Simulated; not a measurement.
Space group P6_3mc (No. 186). a = 4.680 Å, b = 4.680 Å, c = 7.701 Å, α = 90.00°, β = 90.00°, γ = 120.00°
```csv
atom,site,symmetry,x,y,z
In,2b,3m.,0.6667,0.3333,0.9879
Sb,2b,3m.,0.6667,0.3333,0.3621
```

Equation of state of this InSb structure (not necessarily the ground state), with shape and atoms relaxed at each volume where symmetry leaves them free. It has no gap at any of these volumes. Theory: DFT PBE, scalar-relativistic, plane waves, PAW.

Settings: cutoff 420 eV, Γ-centred mesh 10×10×6 on the computed 4-atom cell, Gaussian smearing of 0.10 eV; no spin polarisation.

```tsv
V (Å³/atom)	E − E(largest V) (meV/atom)	P (GPa)
34.324	3.38	2.62
35.419	-9.52	1.19
36.515	-13.46	-0.01
37.610	-9.88	-1.01
38.705	0.00	-1.85
```

Fit a third-order Birch–Murnaghan equation to E(V).

V0 = 36.51 Å³/atom, B0 = 37 GPa, B0' = 4.9.

Spin-orbit coupling is left out, which matters for the bands of heavy elements.

This wurtzite form isn't the usual stable structure of the compound.

Wall-clock times with 4 atoms in the input, where recorded: PBE fixed-volume relaxation (4 runs), 71 s to 2.4 min each; PBE cell relaxation, 2.7 min. They ran on one thread of Intel Xeon Platinum 8488C (Sapphire Rapids). This isn't a like-for-like benchmark. The hosts were shared with other jobs. The program was a development build.
